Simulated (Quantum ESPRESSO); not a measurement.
The system is In2Pt (Damiaoite).

```xyz
3
Lattice="0.0000 3.1820 3.1820 3.1820 0.0000 3.1820 3.1820 3.1820 0.0000" Properties=species:S:1:pos:R:3 pbc="T T T"
Pt    0.0000    0.0000    0.0000
In    4.7730    4.7730    4.7730
In    1.5910    1.5910    1.5910
```

Base run:

| Quantity | Value |
| --- | --- |
| Program | Quantum ESPRESSO 7.5 |
| Functional | LDA |
| Potentials or basis | PseudoDojo 0.4.1 SR LDA standard |
| Cutoff | 1034 eV |
| Density cutoff | 4136 eV |
| k mesh | 7 × 7 × 7 |
| Occupations | fermi-dirac, width 0.05 eV |
| Spin | no spin polarisation |

Its results: band gap on the k mesh none (metal or under the smearing width); pressure -2.9 GPa.

Q: The run is repeated on the same cell with these changes: functional from LDA to PBEsol; potentials or basis from PseudoDojo 0.4.1 SR LDA standard to PseudoDojo 0.4.1 SR PBEsol standard; cutoff from 1034 eV to 1143 eV; density cutoff from 4136 eV to 4572 eV. What comes out?

A: Band gap on the k mesh none (metal or under the smearing width); pressure 0.7 GPa.

Caveats: spin-orbit coupling is left out, which moves the levels of the heavy elements.

Wall times with 3 atoms in the input: LDA band structure, 4 min; PBEsol band structure, 5.2 min. They ran on one thread of Arm Neoverse V1. The times give a sense of scale, and aren't a controlled comparison. The hosts were shared, so the times are rough.
